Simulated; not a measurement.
**PbS with Se replacing S: Gradients around a point defect**

Defect: Se replacing S, neutral cell, 24 atoms; a supercell of PbS (space group Cmcm) built from a computed structure from the Materials Project (it need not be an observed phase), with all atoms left at the host's positions.

```
Pb Se S
1.0
     6.23986   -5.99130    0.00000
     0.00000   11.98259    0.00000
     0.00000    0.00000    8.55864
Pb Se S
12 1 11
Direct
  0.33333 0.79723 0.37500
  0.33333 0.79723 0.87500
  0.66667 0.46390 0.37500
  0.66667 0.46390 0.87500
  0.00000 0.13056 0.37500
  0.00000 0.13056 0.87500
  0.33333 0.53610 0.12500
  0.33333 0.53610 0.62500
  0.66667 0.20277 0.12500
  0.66667 0.20277 0.62500
  0.00000 0.86944 0.12500
  0.00000 0.86944 0.62500
  0.33333 0.02146 0.37500
  0.33333 0.02146 0.87500
  0.66667 0.68813 0.37500
  0.66667 0.68813 0.87500
  0.00000 0.35480 0.37500
  0.00000 0.35480 0.87500
  0.33333 0.31187 0.12500
  0.33333 0.31187 0.62500
  0.66667 0.97854 0.12500
  0.66667 0.97854 0.62500
  0.00000 0.64520 0.12500
  0.00000 0.64520 0.62500
```

Atoms are numbered from 1 in the order listed; like atoms form one site, named after its first atom.

The defect sits at fractional position (0.3333, 0.0215, 0.3750).

Level of theory: DFT, PBE, plane waves and PAW, scalar-relativistic, 420 eV cutoff, Γ-centred 3×3×2 k-points, Fermi–Dirac smearing 0.01 eV.

V_zz is the principal component of the electric field gradient with the largest magnitude, η = (V_xx − V_yy)/V_zz and C_Q = eQV_zz/h.

Moments used: Q(33S) = -69.40 mb. A dash for C_Q marks nuclei without such a moment.

The last gradient column comes from a run on the pure host: its own cell of 4 atoms at the same lattice, PBE, 8×8×8 k-points, atoms as given. Small differences can come from the two k-meshes.

(1) List the sites by distance from the defect with their parameters.

Answers

(1) The run is not spin-polarised.

```tsv
site	atoms alike	distance (Å)	to the next image (Å)	V_zz (10²¹ V/m²)	η	C_Q (MHz)	V_zz (η) in the pure host
Se	1	0.00	8.56	-0.56	0.80	–	S -0.43 (0.86)
Pb1	1	2.69	7.06	-31.6	0.06	–	-23.2 (0.12)
Pb9	4	2.99	6.75	-21.2	0.29	–	-23.2 (0.12)
S21	4	3.90	5.83	-0.42	0.58	0.701	-0.43 (0.86)
Pb3	2	3.90	4.95	-23.2	0.08	–	-23.2 (0.12)
S19	2	4.09	7.06	-0.44	0.56	0.740	-0.43 (0.86)
S16	2	5.97	5.97	-0.40	0.61	0.665	-0.43 (0.86)
Pb7	2	6.20	6.53	-22.6	0.08	–	-23.2 (0.12)
```

The nearest sites are listed, then the nearest (where missing) and the farthest of each element: 8 of 12 sites, with |V_zz| up to 23.1 on the others.

Against the pure host, among the host's own atoms, the gradient tensor moves most on Pb1 at 2.69 Å, by 8.47 along its most changed direction (V_zz from -23.2 to -31.6); on Pb7, the farthest listed (6.20 Å), it moves by 0.71.

The impurity has 5 Pb at 2.69–2.99 Å.

The defect repeats with the cell of 24 atoms, so it feels its images. S16 and Pb7 lie about as near to a second image as to the first, so V_zz and η there (zeros too) aren't those beside a lone defect. Spin–orbit coupling is left out, which by the program's warning shifts gradients at and beside Pb by some per cent, and by up to a factor of two. The neighbours have not yet relaxed around the defect (largest force 0.86 eV/Å), and relaxing can change the values around it severalfold.

Of two timed runs behind this (inputs of 4 to 24 atoms), the shorter needed 25 s of wall time and the longer 1.8 min, on one thread of Arm Neoverse V2 or Intel Xeon Platinum 8488C (Sapphire Rapids). Launch command: `dft run input.yaml --threads 1 --pin off --max-ram 3072MiB --backend cpu --events-out ev --progress --plain --runs-dir out`. The machines were shared with other jobs. The program was a development build.
